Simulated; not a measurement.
Geometry optimisation: input, command and trajectory.

```yaml
crystal:
  lattice:
    - [3.221499637, 1.8599336826, 7.23]
    - [-3.221499637, 1.8599336826, 7.23]
    - [0.0, -3.7198673652, 7.23]
  atoms:
    - { symbol: Rb, position: [0.5, 0.5, 0.5] }
    - { symbol: Rb, position: [0.0813, 0.0813, 0.0813] }
    - { symbol: Rb, position: [0.9187, 0.9187, 0.9187] }
    - { symbol: Sb, position: [0.2471, 0.2471, 0.2471] }
    - { symbol: Sb, position: [0.7529, 0.7529, 0.7529] }
    - { symbol: Au, position: [0.5, 0.5, 0.0] }
    - { symbol: Au, position: [0.0, 0.5, 0.5] }
    - { symbol: Au, position: [0.5, 0.0, 0.5] }
basis:
  ecutwfc: 420
kpoints:
  mp_grid: { grid: [3, 3, 3] }
hamiltonian:
  xc: pbe
scf:
  occupations: { method: gaussian, width: 0.1 }
  lower_state_search: "off"
output:
  forces: true
  stress: true
  eigenvalues: true
relax:
  adjacent_minimum: "off"
  f_tol: 0.04
  max_steps: 70
  cell: { stress_tol: 0.4 }
```

```bash
dft run input.yaml --threads 1 --pin off --max-ram 2560MiB --backend cpu --events-out ev --progress --plain --runs-dir out
```

Method: DFT PBE, scalar-relativistic, plane waves, PAW.

Of 5 frames 5 are shown, positions in Å and forces in eV/Å; the SCF threshold varies from step to step. Steps run on the plane waves of an earlier cell, with a Pulay correction in the pressure. The basis is chosen afresh for the last frame, the zero of the energies, and at times for earlier ones too; energy and pressure can step there, also at an unchanged geometry. Where two frames share a geometry here, they differ by under 2 meV/atom and 0.3 GPa.

```xyz
8
Lattice="3.2215 1.8599 7.2300 -3.2215 1.8599 7.2300 0.0000 -3.7199 7.2300" Properties=species:S:1:pos:R:3:forces:R:3 pbc="T T T" step=1 free_energy_over_end_meV_per_atom=18.75 pressure_GPa=2.62
Rb    0.0000    0.0000   10.8450    0.0000    0.0000    0.0000
Rb    0.0000    0.0000    1.7634    0.0000    0.0000    0.0566
Rb    0.0000    0.0000   19.9266    0.0000    0.0000   -0.0566
Sb    0.0000    0.0000    5.3596    0.0000    0.0000   -0.7297
Sb    0.0000    0.0000   16.3304    0.0000    0.0000    0.7297
Au    0.0000    1.8599    7.2300    0.0000    0.0000    0.0000
Au   -1.6107   -0.9300    7.2300    0.0000    0.0000    0.0000
Au    1.6107   -0.9300    7.2300    0.0000    0.0000    0.0000
8
Lattice="3.2913 1.9003 7.3382 -3.2913 1.9003 7.3382 0.0000 -3.8005 7.3382" Properties=species:S:1:pos:R:3:forces:R:3 pbc="T T T" step=2 free_energy_over_end_meV_per_atom=8.21 pressure_GPa=-0.50
Rb    0.0000    0.0000   11.0073    0.0000    0.0000    0.0000
Rb    0.0000    0.0000    1.7748    0.0000    0.0000    0.0013
Rb    0.0000    0.0000   20.2399    0.0000    0.0000   -0.0013
Sb    0.0000    0.0000    5.3671    0.0000    0.0000    0.7046
Sb    0.0000    0.0000   16.6475    0.0000    0.0000   -0.7046
Au    0.0000    1.9003    7.3382    0.0000    0.0000    0.0000
Au   -1.6457   -0.9501    7.3382    0.0000    0.0000    0.0000
Au    1.6457   -0.9501    7.3382    0.0000    0.0000    0.0000
8
Lattice="3.3015 1.9061 7.3554 -3.3015 1.9061 7.3554 0.0000 -3.8122 7.3554" Properties=species:S:1:pos:R:3:forces:R:3 pbc="T T T" step=3 free_energy_over_end_meV_per_atom=1.28 pressure_GPa=0.06
Rb    0.0000    0.0000   11.0331    0.0000    0.0000    0.0000
Rb    0.0000    0.0000    1.7876    0.0000    0.0000    0.0286
Rb    0.0000    0.0000   20.2786    0.0000    0.0000   -0.0286
Sb    0.0000    0.0000    5.4470    0.0000    0.0000    0.1543
Sb    0.0000    0.0000   16.6192    0.0000    0.0000   -0.1543
Au    0.0000    1.9061    7.3554    0.0000    0.0000    0.0000
Au   -1.6508   -0.9531    7.3554    0.0000    0.0000    0.0000
Au    1.6508   -0.9531    7.3554    0.0000    0.0000    0.0000
8
Lattice="3.3214 1.9176 7.3514 -3.3214 1.9176 7.3514 0.0000 -3.8352 7.3514" Properties=species:S:1:pos:R:3:forces:R:3 pbc="T T T" step=4 free_energy_over_end_meV_per_atom=0.32 pressure_GPa=0.11
Rb    0.0000    0.0000   11.0271    0.0000    0.0000    0.0000
Rb    0.0000    0.0000    1.8017    0.0000    0.0000    0.0046
Rb    0.0000    0.0000   20.2526    0.0000    0.0000   -0.0046
Sb    0.0000    0.0000    5.4733    0.0000    0.0000   -0.0222
Sb    0.0000    0.0000   16.5810    0.0000    0.0000    0.0222
Au    0.0000    1.9176    7.3514    0.0000    0.0000    0.0000
Au   -1.6607   -0.9588    7.3514    0.0000    0.0000    0.0000
Au    1.6607   -0.9588    7.3514    0.0000    0.0000    0.0000
8
Lattice="3.3214 1.9176 7.3514 -3.3214 1.9176 7.3514 0.0000 -3.8352 7.3514" Properties=species:S:1:pos:R:3:forces:R:3 pbc="T T T" step=5 free_energy_over_end_meV_per_atom=0.00 pressure_GPa=0.10
Rb    0.0000    0.0000   11.0271    0.0000    0.0000    0.0000
Rb    0.0000    0.0000    1.8017    0.0000    0.0000    0.0045
Rb    0.0000    0.0000   20.2526    0.0000    0.0000   -0.0045
Sb    0.0000    0.0000    5.4733    0.0000    0.0000   -0.0214
Sb    0.0000    0.0000   16.5810    0.0000    0.0000    0.0214
Au    0.0000    1.9176    7.3514    0.0000    0.0000    0.0000
Au   -1.6607   -0.9588    7.3514    0.0000    0.0000    0.0000
Au    1.6607   -0.9588    7.3514    0.0000    0.0000    0.0000
```

The run took 32 s on 1 thread of Arm Neoverse V2, on a shared host, peak memory 0.61 GiB.

The k mesh is coarse. Spin–orbit coupling is left out, which can shift energies with elements as heavy as these.